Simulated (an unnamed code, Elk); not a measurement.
Files that Elk wrote for ZrRh, in atomic units. Level of theory: DFT, PBE, all-electron APW+lo, Dirac cores, scalar-relativistic bands (Elk 11.2.3 with local patches).

```xyz
2
Lattice="3.2950 0.0000 0.0000 0.0000 3.2950 0.0000 0.0000 0.0000 3.2950" Properties=species:S:1:pos:R:3 pbc="T T T"
Zr    1.6475    1.6475    1.6475
Rh    0.0000    0.0000    0.0000
```

The cell is COD entry 1523579, as deposited and not checked against the literature; nothing was relaxed.

The runs use a Γ-centred 9×9×9 k mesh, Fermi–Dirac smearing of 0.0272 eV, R·Kmax = 8 on the mean sphere radius, lmax = 10, no spin polarisation; the unnamed code's LAPW agrees with Elk's plain run of this crystal in finding no gap (where the two part, Elk's levels and gaps are left out).

Spin polarisation is left out, and whether a magnetic state lies lower isn't shown here.

EVALCORE.OUT

```
Species :    1 (Zr), atom :    1
 n =  1, l =  0, k =  1 :   -654.1847981    
 n =  2, l =  0, k =  1 :   -90.11919406    
 n =  2, l =  1, k =  1 :   -82.44297318    
 n =  2, l =  1, k =  2 :   -79.28771273    
 n =  3, l =  0, k =  1 :   -14.27506814    
 n =  3, l =  1, k =  1 :   -11.41778363    
 n =  3, l =  1, k =  2 :   -10.91545177    
 n =  3, l =  2, k =  2 :   -5.879699377    
 n =  3, l =  2, k =  3 :   -5.787931919    
Species :    2 (Rh), atom :    1
 n =  1, l =  0, k =  1 :   -845.6851425    
 n =  2, l =  0, k =  1 :   -122.1256980    
 n =  2, l =  1, k =  1 :   -113.0313212    
 n =  2, l =  1, k =  2 :   -107.7164976    
 n =  3, l =  0, k =  1 :   -21.38659981    
 n =  3, l =  1, k =  1 :   -17.82771456    
 n =  3, l =  1, k =  2 :   -16.91323241    
 n =  3, l =  2, k =  2 :   -10.61480563    
 n =  3, l =  2, k =  3 :   -10.43442765
```

LINENGY.OUT

```
Species : 1 (Zr), atom : 1
 APW functions :
  l = 0, energy derivative = 0 :   0.1500000000    
  l = 1, energy derivative = 0 :   0.1500000000    
  l = 2, energy derivative = 0 :   0.1500000000    
  l = 3, energy derivative = 0 :   0.1500000000    
  l = 4, energy derivative = 0 :   0.1500000000    
  l = 5, energy derivative = 0 :   0.1500000000    
  l = 6, energy derivative = 0 :   0.1500000000    
  l = 7, energy derivative = 0 :   0.1500000000    
  l = 8, energy derivative = 0 :   0.1500000000    
  l = 9, energy derivative = 0 :   0.1500000000    
  l = 10, energy derivative = 0 :   0.1500000000    
 local-orbital functions :
  l.o. = 1, l = 0, energy derivative = 0 :   0.1500000000    
  l.o. = 1, l = 0, energy derivative = 1 :   0.1500000000    
  l.o. = 2, l = 1, energy derivative = 0 :   0.1500000000    
  l.o. = 2, l = 1, energy derivative = 1 :   0.1500000000    
  l.o. = 3, l = 2, energy derivative = 0 :   0.1500000000    
  l.o. = 3, l = 2, energy derivative = 1 :   0.1500000000    
  l.o. = 4, l = 0, energy derivative = 0 :   0.1500000000    
  l.o. = 4, l = 0, energy derivative = 0 :   -1.409722288    
  l.o. = 5, l = 1, energy derivative = 0 :   0.1500000000    
  l.o. = 5, l = 1, energy derivative = 0 :  -0.5892717275    
Species : 2 (Rh), atom : 1
 APW functions :
  l = 0, energy derivative = 0 :   0.1500000000    
  l = 1, energy derivative = 0 :   0.1500000000    
  l = 2, energy derivative = 0 :   0.1500000000    
  l = 3, energy derivative = 0 :   0.1500000000    
  l = 4, energy derivative = 0 :   0.1500000000    
  l = 5, energy derivative = 0 :   0.1500000000    
  l = 6, energy derivative = 0 :   0.1500000000    
  l = 7, energy derivative = 0 :   0.1500000000    
  l = 8, energy derivative = 0 :   0.1500000000    
  l = 9, energy derivative = 0 :   0.1500000000    
  l = 10, energy derivative = 0 :   0.1500000000    
 local-orbital functions :
  l.o. = 1, l = 0, energy derivative = 0 :   0.1500000000    
  l.o. = 1, l = 0, energy derivative = 1 :   0.1500000000    
  l.o. = 2, l = 1, energy derivative = 0 :   0.1500000000    
  l.o. = 2, l = 1, energy derivative = 1 :   0.1500000000    
  l.o. = 3, l = 2, energy derivative = 0 :   0.1500000000    
  l.o. = 3, l = 2, energy derivative = 1 :   0.1500000000    
  l.o. = 4, l = 0, energy derivative = 0 :   0.1500000000    
  l.o. = 4, l = 0, energy derivative = 0 :   -2.489472991    
  l.o. = 5, l = 1, energy derivative = 0 :   0.1500000000    
  l.o. = 5, l = 1, energy derivative = 0 :   -1.308996293    
  l.o. = 6, l = 2, energy derivative = 0 :   0.1500000000    
  l.o. = 6, l = 2, energy derivative = 0 :   0.3741554635
```

(1) The reference level, the Fermi level, lies at 0.39835 Ha. How far below it, in eV, is the 3p1/2 level of the first atom?

Answers

(1) 321.53 eV.

Wall times with 2 atoms in the input: unnamed code, 31 s on one thread (processor not recorded). The times give a sense of scale. Some hosts were shared with other jobs. The unnamed code was a development build.
